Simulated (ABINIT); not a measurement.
# Nb (Im-3m) in ABINIT: further runs

Aim: see how the results for Nb move with the level of theory and the settings. Levels: HCTH407, LDA, PBE, BP86. Tasks: band structure.

Program: ABINIT 10.8.3 (patched build). These are calculated values, not measurements. Logs are shortened: lines on timing, memory, paths and dates and some standing lists are left out, and cuts for length are marked. The log counts tension as positive stress, the text compression.

### 1 Starting point

The structure is cubic, space group Im-3m (No. 229). The conventional cell has a = 3.328 Å, b = 3.328 Å, c = 3.328 Å, α = 90.00°, β = 90.00°, γ = 90.00°. Nb (site symmetry m-3m) is surrounded by 8 Nb at 2.88 Å.

### 2 Band structure, HCTH407, spin-orbit coupling, no magnetisation

File run.abi:

```
# Datasets: ground state, then fixed potential
ndtset 2

# Pseudopotentials
pp_dirpath "./"
pseudos "Nb.GGA_PBE-JTH.xml"

# Structure
acell 3*1.0 Angstrom
rprim
    -1.6639500000     1.6639500000     1.6639500000
     1.6639500000    -1.6639500000     1.6639500000
     1.6639500000     1.6639500000    -1.6639500000
ntypat 1
znucl 41
natom 1
typat 1
xred
     0.0000000000     0.0000000000     0.0000000000

# Plane-wave basis
ecut 15.0
pawecutdg 30.0

# Exchange and correlation
ixc 27

# Bands and occupations
occopt 3
tsmear 0.00183747

# Spin
nspinor 2
nspden 1
pawspnorb 1

# SCF cycle
nstep 100

# Output
iomode 3
prtwf 0
prteig 0
prtebands 0
prtden1 1

# Dataset 1
kptopt1 4
ngkpt1 11 11 11
nshiftk1 1
shiftk1 0.0 0.0 0.0
nband1 22
tolvrs1 1.0e-9

# Dataset 2: bands along G-H-N-G-P-H
iscf2 -2
getden2 1
nband2 30
nbdbuf2 2
tolwfr2 1.0e-12
kptopt2 -5
ndivsm2 6
prteig2 1
kptbounds2
     0.0000000000     0.0000000000     0.0000000000
     0.5000000000    -0.5000000000     0.5000000000
     0.0000000000     0.0000000000     0.5000000000
     0.0000000000     0.0000000000     0.0000000000
     0.2500000000     0.2500000000     0.2500000000
     0.5000000000    -0.5000000000     0.5000000000
```

Potentials or basis: JTH PAW PBE v2.0.

On the command line:

```bash
> abinit run.abi > log 2>&1
```

run.abo:

```text
.Version 10.8.3 of ABINIT
 DATASET    1 : space group I4 3 2 (#211); Bravais cI (body-center cubic)
================================================================================
 Values of the parameters that define the memory need for DATASET  1.
     intxc =       0    ionmov =       0      iscf =       7    lmnmax =      18
     lnmax =       6     mgfft =      20  mpssoang =       3    mqgrid =    3001
     natom =       1  nloc_mem =       2    nspden =       1   nspinor =       2
    nsppol =       1      nsym =      24    n1xccc =       1    ntypat =       1
    occopt =       3   xclevel =       2
       mpw =         370          nfft =        8000          nkpt =          66
 PAW method is used; the additional fine FFT grid is defined by:
   mgfftf=        30    nfftf =     27000
================================================================================
================================================================================

 DATASET    2 : space group I4 3 2 (#211); Bravais cI (body-center cubic)
================================================================================
 Values of the parameters that define the memory need for DATASET  2.
     intxc =       0    ionmov =       0      iscf =      -2    lmnmax =      18
     lnmax =       6     mgfft =      20  mpssoang =       3    mqgrid =    3001
     natom =       1  nloc_mem =       2    nspden =       1   nspinor =       2
    nsppol =       1      nsym =      24    n1xccc =       1    ntypat =       1
    occopt =       3   xclevel =       2
       mpw =         370          nfft =        8000          nkpt =          35
 PAW method is used; the additional fine FFT grid is defined by:
   mgfftf=        30    nfftf =     27000
================================================================================
================================================================================

--------------------------------------------------------------------------------
------------- Echo of variables that govern the present computation ------------
--------------------------------------------------------------------------------
 -outvars: echo values of preprocessed input variables --------
            acell      1.8897261259E+00  1.8897261259E+00  1.8897261259E+00 Bohr
              amu      9.29063800E+01
             ecut      1.50000000E+01 Hartree
           getden1          0
           getden2          1
             iscf1          7
             iscf2         -2
                       outvar_i_n : Printing only first  50 k-points.
              ixc          27
           jdtset        1    2
                       outvar_i_n : Printing only first  50 k-points.
           kptopt1          4
           kptopt2         -5
         kptrlatt       11    0    0      0   11    0      0    0   11
          kptrlen1     5.99090526E+01
          kptrlen2     3.00000000E+01
            natom           1
            nband1         22
            nband2         30
           nbdbuf1          0
           nbdbuf2          2
           ndtset           2
           ndivsm1          0
           ndivsm2          6
            ngfft          20      20      20
          ngfftdg          30      30      30
             nkpt1         66
             nkpt2         35
          nspinor           2
            nstep         100
             nsym          24
           ntypat           1
                       prtocc : prtvol=0, do not print more k-points.
           occopt           3
        pawcpxocc           2
        pawecutdg      3.00000000E+01 Hartree
        pawspnorb           1
         pawxcdev           0
        prtebands           0
           prteig1          0
           prteig2          1
            prtwf           0
            rprim     -1.6639500000E+00  1.6639500000E+00  1.6639500000E+00
                       1.6639500000E+00 -1.6639500000E+00  1.6639500000E+00
                       1.6639500000E+00  1.6639500000E+00 -1.6639500000E+00
           shiftk1     0.00000000E+00  0.00000000E+00  0.00000000E+00
           shiftk2     5.00000000E-01  5.00000000E-01  5.00000000E-01
          spgroup         211
[... 212 lines left out ...]

--- !DatasetInfo
iteration_state: {dtset: 2, }
dimensions: {natom: 1, nkpt: 35, mband: 30, nsppol: 1, nspinor: 2, nspden: 1, mpw: 370, }
cutoff_energies: {ecut:  15.0, pawecutdg:  30.0, }
electrons: {nelect:   1.30000000E+01, charge:   0.00000000E+00, occopt:   3.00000000E+00, tsmear:   1.83747000E-03, }
meta: {optdriver: 0, ionmov: 0, optcell: 0, iscf: -2, paral_kgb: 0, }
...

 mkfilename : getden/=0, take file _DEN from output of DATASET   1.

 Exchange-correlation functional for the present dataset will be:
  GGA: HCTH407 functional - ixc=27
  A.D. Boese, and N.C. Handy, JCP 114, 5497 (2001)

 Real(R)+Recip(G) space primitive vectors, cartesian coordinates (Bohr,Bohr^-1):
 R(1)= -3.1444098  3.1444098  3.1444098  G(1)=  0.0000000  0.1590124  0.1590124
 R(2)=  3.1444098 -3.1444098  3.1444098  G(2)=  0.1590124  0.0000000  0.1590124
 R(3)=  3.1444098  3.1444098 -3.1444098  G(3)=  0.1590124  0.1590124  0.0000000
 Unit cell volume ucvol=  1.2435905E+02 bohr^3
 Angles (23,13,12)=  1.09471221E+02  1.09471221E+02  1.09471221E+02 degrees

 Coarse grid specifications (used for wave-functions):

 getcut: wavevector=  0.0000  0.0000  0.0000  ngfft=  20  20  20
         ecut(hartree)=     15.000   => boxcut(ratio)=   2.11156

 Fine grid specifications (used for densities):

 getcut: wavevector=  0.0000  0.0000  0.0000  ngfft=  30  30  30
         ecut(hartree)=     30.000   => boxcut(ratio)=   2.23406

 getcut : COMMENT -
  Note that boxcut > 2.2 ; recall that boxcut=Gcut(box)/Gcut(sphere) = 2
  is sufficient for exact treatment of convolution.
  Such a large boxcut is a waste : you could raise ecut
  e.g. ecut=   37.432836 Hartrees makes boxcut=2

--------------------------------------------------------------------------------

================================================================================
 Non-SCF case, kpt    1 (  0.00000  0.00000  0.00000), residuals and eigenvalues=
  1.96E-13  3.35E-13  5.69E-13  8.06E-13  3.47E-13  5.16E-13  3.29E-13  6.25E-13
  1.86E-13  6.06E-13  2.95E-13  6.04E-13  2.72E-13  5.06E-13  4.04E-13  7.64E-13
  2.29E-13  2.83E-13  1.12E-13  3.46E-13  3.14E-13  9.51E-13  2.09E-13  8.46E-13
  1.77E-13  1.90E-13  9.23E-13  9.59E-13  3.40E-13  2.64E-13
 -1.5349E+00 -1.5349E+00 -6.8134E-01 -6.8134E-01 -6.0157E-01 -6.0157E-01
 -6.0157E-01 -6.0157E-01  2.6325E-01  2.6325E-01  4.9625E-01  4.9625E-01
  4.9625E-01  4.9625E-01  5.0050E-01  5.0050E-01  5.9497E-01  5.9497E-01
  5.9497E-01  5.9497E-01  9.9816E-01  9.9816E-01  9.9816E-01  9.9816E-01
  9.9816E-01  9.9816E-01  1.3635E+00  1.3635E+00  1.3635E+00  1.3635E+00
 Non-SCF case, kpt    2 (  0.06250 -0.06250  0.06250), residuals and eigenvalues=
  3.50E-13  8.80E-13  2.90E-13  7.96E-13  2.92E-13  8.78E-13  2.76E-13  8.76E-13
  2.79E-13  6.64E-13  2.18E-13  2.43E-13  1.44E-13  1.79E-13  4.08E-13  4.92E-13
[... 323 lines left out ...]
 -6.3125E-01 -6.3125E-01  3.5376E-01  3.5376E-01  3.5394E-01  3.5394E-01
  6.2238E-01  6.2238E-01  6.6273E-01  6.6273E-01  6.6521E-01  6.6521E-01
  8.1598E-01  8.1598E-01  8.3049E-01  8.3049E-01  8.4118E-01  8.4118E-01
  1.1845E+00  1.1845E+00  1.1848E+00  1.1848E+00  1.1850E+00  1.1850E+00
 Non-SCF case, kpt   35 (  0.50000 -0.50000  0.50000), residuals and eigenvalues=
  6.65E-13  9.74E-13  3.44E-13  9.56E-13  2.23E-13  9.66E-13  3.02E-13  6.66E-13
  1.93E-13  2.69E-13  2.80E-13  4.14E-13  3.96E-13  9.35E-13  2.38E-13  6.24E-13
  2.52E-13  4.68E-13  2.09E-13  2.47E-13  3.94E-13  9.04E-13  5.62E-13  7.69E-13
  5.49E-13  9.22E-13  2.23E-13  1.16E-13  4.68E-13  1.69E-12
 -1.5216E+00 -1.5216E+00 -7.0810E-01 -7.0810E-01 -6.3312E-01 -6.3312E-01
 -6.3312E-01 -6.3312E-01  3.4620E-01  3.4620E-01  3.4620E-01  3.4620E-01
  6.7374E-01  6.7374E-01  6.7374E-01  6.7374E-01  6.7992E-01  6.7992E-01
  7.9548E-01  7.9548E-01  8.1629E-01  8.1629E-01  8.1629E-01  8.1629E-01
  1.1534E+00  1.1534E+00  1.1952E+00  1.1952E+00  1.1952E+00  1.1952E+00

--- !ResultsGS
iteration_state: {dtset: 2, }
comment   : Summary of ground state results
lattice_vectors:
- [ -3.1444098,   3.1444098,   3.1444098, ]
- [  3.1444098,  -3.1444098,   3.1444098, ]
- [  3.1444098,   3.1444098,  -3.1444098, ]
lattice_lengths: [   5.44628,    5.44628,    5.44628, ]
lattice_angles: [109.471, 109.471, 109.471, ] # degrees, (23, 13, 12)
lattice_volume:   1.2435905E+02
convergence: {deltae:  0.000E+00, res2:  0.000E+00, residm:  9.944E-13, diffor:  0.000E+00, }
etotal    :  -5.77604304E+01
entropy   :   0.00000000E+00
fermie    :   4.79482651E-01
cartesian_stress_tensor: null
pressure_GPa: null
xred      :
- [  0.0000E+00,   0.0000E+00,   0.0000E+00, Nb]
cartesian_forces: null
force_length_stats: {min: null, max: null, mean: null, }
...

 Integrated electronic density in atomic spheres:
 ------------------------------------------------
 Atom  Sphere_radius  Integrated_density
    1        2.22094         10.12582925

================================================================================

 ----iterations are completed or convergence reached----

 Mean square residual over all n,k,spin=   43.741E-14; max=  99.441E-14
 reduced coordinates (array xred) for    1 atoms
       0.000000000000      0.000000000000      0.000000000000

 cartesian coordinates (angstrom) at end:
    1      0.00000000000000     0.00000000000000     0.00000000000000
 length scales=  1.889726125908  1.889726125908  1.889726125908 bohr
              =  1.000000000000  1.000000000000  1.000000000000 angstroms
 Eigenvalues (hartree) for nkpt=  35  k points:
 kpt#   1, nband= 30, wtk=  1.00000, kpt=  0.0000  0.0000  0.0000 (reduced coord)
  -1.53488   -1.53488   -0.68134   -0.68134   -0.60157   -0.60157   -0.60157   -0.60157
   0.26325    0.26325    0.49625    0.49625    0.49625    0.49625    0.50050    0.50050
   0.59497    0.59497    0.59497    0.59497    0.99816    0.99816    0.99816    0.99816
   0.99816    0.99816    1.36353    1.36353    1.36353    1.36353
 kpt#   2, nband= 30, wtk=  1.00000, kpt=  0.0625 -0.0625  0.0625 (reduced coord)
  -1.53427   -1.53427   -0.68268   -0.68268   -0.60366   -0.60366   -0.60266   -0.60266
   0.27449    0.27449    0.49491    0.49491    0.49708    0.49708    0.50340    0.50340
   0.57840    0.57840    0.60085    0.60085    1.01225    1.01225    1.01755    1.01755
   1.01768    1.01768    1.27004    1.27004    1.38412    1.38412
 kpt#   3, nband= 30, wtk=  1.00000, kpt=  0.1250 -0.1250  0.1250 (reduced coord)
  -1.53265   -1.53265   -0.68644   -0.68644   -0.60926   -0.60926   -0.60597   -0.60597
   0.30544    0.30544    0.49376    0.49376    0.49664    0.49664    0.51747    0.51747
   0.53799    0.53799    0.61646    0.61646    1.04493    1.04493    1.06996    1.06996
   1.07048    1.07048    1.14064    1.14064    1.42765    1.42814
 kpt#   4, nband= 30, wtk=  1.00000, kpt=  0.1875 -0.1875  0.1875 (reduced coord)
  -1.53032   -1.53032   -0.69168   -0.69168   -0.61641   -0.61641   -0.61099   -0.61099
[... 144 lines left out ...]
  -1.52306   -1.52306   -0.70600   -0.70600   -0.63423   -0.63423   -0.62620   -0.62620
   0.37487    0.37487    0.37555    0.37555    0.53722    0.53722    0.64065    0.64065
   0.64099    0.64099    0.84759    0.84759    0.85800    0.85800    0.86353    0.86353
   1.16332    1.16332    1.16427    1.16427    1.25205    1.25205
 kpt#  34, nband= 30, wtk=  1.00000, kpt=  0.4643 -0.3929  0.4643 (reduced coord)
  -1.52201   -1.52201   -0.70747   -0.70747   -0.63346   -0.63346   -0.63125   -0.63125
   0.35376    0.35376    0.35394    0.35394    0.62238    0.62238    0.66273    0.66273
   0.66521    0.66521    0.81598    0.81598    0.83049    0.83049    0.84118    0.84118
   1.18449    1.18449    1.18483    1.18483    1.18496    1.18496
 kpt#  35, nband= 30, wtk=  1.00000, kpt=  0.5000 -0.5000  0.5000 (reduced coord)
  -1.52162   -1.52162   -0.70810   -0.70810   -0.63312   -0.63312   -0.63312   -0.63312
   0.34620    0.34620    0.34620    0.34620    0.67374    0.67374    0.67374    0.67374
   0.67992    0.67992    0.79548    0.79548    0.81629    0.81629    0.81629    0.81629
   1.15336    1.15336    1.19518    1.19518    1.19518    1.19518

== END DATASET(S) ==============================================================
================================================================================

 -outvars: echo values of variables after computation  --------
            acell      1.8897261259E+00  1.8897261259E+00  1.8897261259E+00 Bohr
           etotal1    -5.7760430411E+01
            fcart1    -0.0000000000E+00 -0.0000000000E+00 -0.0000000000E+00
            rprim     -1.6639500000E+00  1.6639500000E+00  1.6639500000E+00
                       1.6639500000E+00 -1.6639500000E+00  1.6639500000E+00
                       1.6639500000E+00  1.6639500000E+00 -1.6639500000E+00
           strten1     2.6121242482E-04  2.6121242482E-04  2.6121242482E-04
                       0.0000000000E+00  0.0000000000E+00  0.0000000000E+00
 Calculation completed.
```

Wall time 44 s (1 thread of Arm Neoverse V1, shared host); peak memory 0.11 GiB.

Results:

```yaml
Free_energy: -1571.7414 eV
Band_gap_on_the_k_mesh: none (metal or under the smearing width)
Valence_electrons_inside_the_program's_atomic_spheres: Nb 10.13 (radii [1.1753] Å)
```

Levels at the corners of the path, in eV from the Fermi level:
| point | band 8 | band 9 | band 10 | band 11 | band 12 | band 13 | band 14 | band 15 | band 16 | band 17 |
| --- | --- | --- | --- | --- | --- | --- | --- | --- | --- | --- |
| Γ | -29.42 | -5.88 | -5.88 | 0.46 | 0.46 | 0.46 | 0.46 | 0.57 | 0.57 | 3.14 |
| H | -30.28 | -3.63 | -3.63 | -3.63 | -3.63 | 5.29 | 5.29 | 5.29 | 5.29 | 5.45 |
| N | -29.58 | -3.57 | -3.57 | -1.46 | -1.46 | 1.94 | 1.94 | 3.24 | 3.24 | 3.88 |
| Γ | -29.42 | -5.88 | -5.88 | 0.46 | 0.46 | 0.46 | 0.46 | 0.57 | 0.57 | 3.14 |
| P | -30.06 | -1.17 | -1.17 | -1.04 | -1.04 | -1.04 | -1.04 | 4.00 | 4.00 | 4.00 |
| H | -30.28 | -3.63 | -3.63 | -3.63 | -3.63 | 5.29 | 5.29 | 5.29 | 5.29 | 5.45 |

Caveat: the cutoff is too short for stress, so the log's stress isn't used; the PAW data sets were made with another functional, which shifts forces and pressure a little.

[end of part 1 of 3]
